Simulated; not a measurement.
**TiRh under changes of volume**

One of the cells (15.116 Å³/atom); the others are scaled copies at fixed shape and fractional positions:

```
Rh Ti
1.0
     3.11520    0.00000    0.00000
     0.00000    3.11520    0.00000
     0.00000    0.00000    3.11520
Rh Ti
1 1
Cartesian
  0.0000 0.0000 0.0000
  1.5576 1.5576 1.5576
```

The cell comes from a database or a generator and needn't be the stable form of this composition.

- Program: an electronic-structure code
- Functional: r2SCAN
- Potentials or basis: all-electron LAPW, scalar-relativistic
- Cutoff: 263 eV (chosen from the basis error)
- Basis error allowed: 0.001 eV/atom
- k mesh: 9 × 9 × 9
- Occupations: fermi-dirac, width 0.05 eV
- Spin: no spin polarisation

| volume (Å³/atom) | energy over the lowest point (meV/atom) | pressure (GPa) |
| --- | --- | --- |
| 14.209 | 14.27 | 8.5 |
| 14.511 | 2.80 | 3.7 |
| 14.813 | 0.00 | -0.6 |
| 15.116 | ? | ? |
| 15.418 | 16.85 | -8.0 |
| 15.720 | 34.92 | -11.1 |
| 16.023 | 58.53 | -13.8 |

What does the run at 15.116 Å³/atom give?

Energy over the lowest point 4.96 meV/atom; pressure -4.5 GPa.

Worked out: A Birch-Murnaghan fit of order 3 (a polynomial in V^(-2/3)) to the other rows has its minimum at 14.77 Å³/atom with B0 = V·E''(V) = 204 GPa and B' = 4.6. It gives 4.98 meV/atom at 15.116 Å³/atom, against the run's 4.96, and -dE/dV = -4.5 GPa, against -4.5.

Energies are extrapolated to zero smearing.

Time and hardware: 7 timed runs behind this (r2SCAN single point; inputs of 2 atoms) needed 9.6 to 11 s of wall time each (median 9.7 s), on one thread of Arm Neoverse V2. Launch command: `dft run input.yaml --threads 1 --pin off --max-ram 3072MiB --backend cpu --events-out ev --progress --plain --runs-dir out`. The hosts were shared with other jobs. The program was a development build.
